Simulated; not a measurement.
The calculation used DFT PBE, scalar-relativistic, plane waves, PAW. Cutoff 420 eV, Γ-centred meshes of about 0.25 Å⁻¹ or finer for metals and 0.3 Å⁻¹ for insulators (2π included), Gaussian smearing. No spin polarisation.

Temperature and zero-point effects are left out.

Two relaxed structures of CaZn2P2:

A. Space group P-3m1 (No. 164), trigonal, a = 4.042 Å, c = 6.836 Å. Around Ca lie 6 P at 2.94 Å and 6 Zn at 3.42 Å; Zn has 4 P at 2.44–2.54 Å, 3 Zn at 2.96 Å and 3 Ca at 3.42 Å; around P lie 4 Zn at 2.44–2.54 Å and 3 Ca at 2.94 Å.

B. Space group R-3m (No. 166), trigonal, a = 3.978 Å, c = 21.931 Å. Ca has 2 Zn at 2.87 Å and 6 P at 3.01 Å; around Zn lie 4 P at 2.48–2.50 Å, 3 Zn at 2.79 Å and 1 Ca at 2.87 Å; around P lie 4 Zn at 2.48–2.50 Å and 3 Ca at 3.01 Å.

**Question.** Which form is favoured at zero pressure, and by what margin per atom?

**Answer.** A is lower, by 108 meV/atom. A has space group P-3m1 (No. 164), 19.3 Å³/atom and a gap of 0.87 eV on its mesh; B has space group R-3m (No. 166), 20.0 Å³/atom and a gap of 0.19 eV. The denser one is the lower, and pressure would at first widen the difference. Both come from trial cells of a structure search. A has the structure into which a cell as deposited in COD relaxes.

Kohn–Sham gaps at this level usually fall short of measured ones. Small gaps are read on the mesh alone, and bands can cross between its points. With atoms moved at random, A came back. B had no clear such test and can be a saddle point.

Wall-clock times, where recorded: PBE cell relaxation (3 runs, 5 atoms), 20 to 73 s each on one thread; PBE phonon run, 3 min on 3 threads. They ran on Intel Xeon 6975P-C (Granite Rapids). Launch command of the longest: `dft run input.yaml --threads 3 --pin off --max-ram 7680MiB --backend cpu --events-out ev --progress --plain --runs-dir out`. Each time covers all that its run computed. The hosts were shared, so the times are rough. The program was a development build.
